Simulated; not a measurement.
As2S3: ⁷⁵As nuclear quadrupole resonance

Cell: a COD entry, ions relaxed with PBE at fixed cell.

Space group P2_1/c (No. 14); a = 4.2560, b = 9.5770, c = 12.1914 Å, β = 109.75°.

```csv
site,Wyckoff,site symmetry,x,y,z
As1,4e,1,0.4078,0.1922,0.2657
As5,4e,1,0.1299,0.3221,0.4876
S9,4e,1,0.9028,0.1202,0.3992
S13,4e,1,0.3511,0.4008,0.3494
S17,4e,1,0.5698,0.2953,0.1217
```

One atom of each set is listed.

Computed with an electronic-structure code: DFT, PBE, plane waves and PAW, scalar-relativistic, 420 eV cutoff, Γ-centred 7×3×3 k-points, Fermi–Dirac smearing 0.02 eV.

⁷⁵As: I = 3/2, Q = 311.0 mb (year-2017 value). Static lattice, zero field.

**Question.** At which frequencies do the ⁷⁵As NQR lines lie?

**Answer.** For I = 3/2 there is one line, ν = (|C_Q|/2)(1 + η²/3)^½.

```csv
site,atoms,V_zz (10²¹ V/m²),C_Q (MHz),η,line frequencies (MHz)
As1,4,-15.55,-117,0.19,58.8
As5,4,-16.30,-123,0.11,61.4
```

At As1 and As5 V_zz stands upright on the plane through its three neighbours (within 12°) in each case.

The relaxation (4 steps) took 5.2 min of wall time (5.2 min of CPU time) and 1.3 GiB at its peak, on 1 thread of Arm Neoverse V2 (aarch64; 8 cores open to the job, memory cap 3.0 GiB, no GPU), a shared host with a load of 0.4 a core.
